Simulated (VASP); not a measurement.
# Settings for SnS₂: relaxation with set parts of the cell free

SnS₂, sheet, 3 atoms in the cell. PBE, constrained relaxation; PAW potentials S, Sn_d (PBE set). VASP 6.6.1.

Wanted: in-plane lengths a, b within 0.2 %.

The series start from Vacuum (Å): 12; Cutoff ENCUT (eV): 350; k mesh: 5 × 5 × 1; EDIFFG: -0.01. Each series keeps the choices made before it, and each single choice may use up half of a tolerance. Times cover all steps of a run.

## Vacuum (Å)

| Vacuum (Å) | In-plane lengths a, b, largest deviation against the largest value |
|---|---|
| 8 | 0.015 % |
| 12 | 0.017 % |
| 16 | 0.018 % |
| 20 (reference) | 0 % |

Chosen: 8, the loosest value from which every tighter one stays within half of the tolerance.

## Cutoff ENCUT (eV)

| Cutoff ENCUT (eV) | In-plane lengths a, b, largest deviation against the largest value | Time (s) |
|---|---|---|
| 250 | 0.66 % | 24 |
| 300 | 0.22 % | 26 |
| 350 | 0.096 % | 30 |
| 400 | 0.01 % | 31 |
| 450 (reference) | 0 % | 42 |

Chosen: 350.

## k mesh

| k mesh | In-plane lengths a, b, largest deviation against the largest value |
|---|---|
| 3 × 3 × 1 | 1.6 % |
| 4 × 4 × 1 | 0.45 % |
| 5 × 5 × 1 | 0.14 % |
| 7 × 7 × 1 | 0.017 % |
| 10 × 10 × 1 (reference) | 0 % |

Chosen: 7 × 7 × 1.

## EDIFFG

| EDIFFG | In-plane lengths a, b, largest deviation against the largest value | Time (s) |
|---|---|---|
| -0.05 | 0.055 % | 29 |
| -0.02 | 0.0092 % | 34 |
| -0.01 | 0 % | 41 |
| -0.005 (reference) | 0 % | 44 |

Chosen: -0.05.

## All choices together

| Input | In-plane lengths a, b, largest deviation against the largest value |
|---|---|
| cell relaxed without constraints, so the vacuum is free to shrink (naive) | 0.089 % |
| chosen settings | 0.14 % |
| reference settings throughout | 0 % |

The tolerance is met.

Values of the reference run: In-plane lengths a, b: 3.699, 3.699 Å.

## The input

INCAR.step1:
```
PREC = Accurate ; ENCUT = 350
EDIFF = 1E-7 ; ISMEAR = 0
SIGMA = 0.05 ; LREAL = False
LASPH = True ; NELM = 100
ALGO = Normal ; LWAVE = False
LCHARG = False ; IBRION = 2
NSW = 50 ; ISIF = 3
EDIFFG = -0.05 ; POTIM = 0.5
LATTICE_CONSTRAINTS = .TRUE. .TRUE. .FALSE. ; ISYM = 0
KPAR = 2
```

INCAR.step3:
```
PREC = Accurate ; ENCUT = 350
EDIFF = 1E-7 ; ISMEAR = 0
SIGMA = 0.05 ; LREAL = False
LASPH = True ; NELM = 100
ALGO = Normal ; LWAVE = False
LCHARG = False ; NSW = 0
ISIF = 2 ; ISYM = 0
KPAR = 2
```

KPOINTS:
```
Automatic mesh
0
Gamma
  7 7 1
  0 0 0
```

POSCAR.step1:
```
SnS2
1.0
   -1.8558900000     -3.2144950000      0.0000000000
    3.7117800000      0.0000000000      0.0000000000
    0.0000000000      0.0000000000     10.9313240000
S Sn
2 1
Direct
   -0.0003830000      0.0051630000      0.6340958400
    0.6656700000      0.3277260000      0.3659376500
    0.3347130000      0.6671100000      0.4999665100
```

POSCAR.step3:
```
SnS2
1.0
   -1.8468181085     -3.1993108824      0.0000000000
    3.6945683460     -0.0005381596      0.0000000000
    0.0000000000      0.0000000000     10.9313240000
S Sn
2 1
Direct
    0.0002799129      0.0015758867      0.6355842631
    0.6667815150      0.3319480175      0.3644084036
    0.3329385721      0.6664750957      0.5000073333
```

Commands (each step's output is kept before the next begins):
```
cat potpaw_PBE.64/S/POTCAR potpaw_PBE.64/Sn_d/POTCAR > POTCAR
cp INCAR.step1 INCAR
cp POSCAR.step1 POSCAR
mpirun -np 4 vasp_std > vasp.out
cp CONTCAR POSCAR
mpirun -np 4 vasp_std > vasp.out
# POSCAR: the CONTCAR of the step before
cp INCAR.step3 INCAR
cp POSCAR.step3 POSCAR
mpirun -np 4 vasp_std > vasp.out
```

The naive input happens to agree within the tolerance here, in 269 s.

The chosen input took VASP 6.6.1 29 s on 4 cores (Intel Xeon 6975P-C (Granite Rapids)), a shared host.
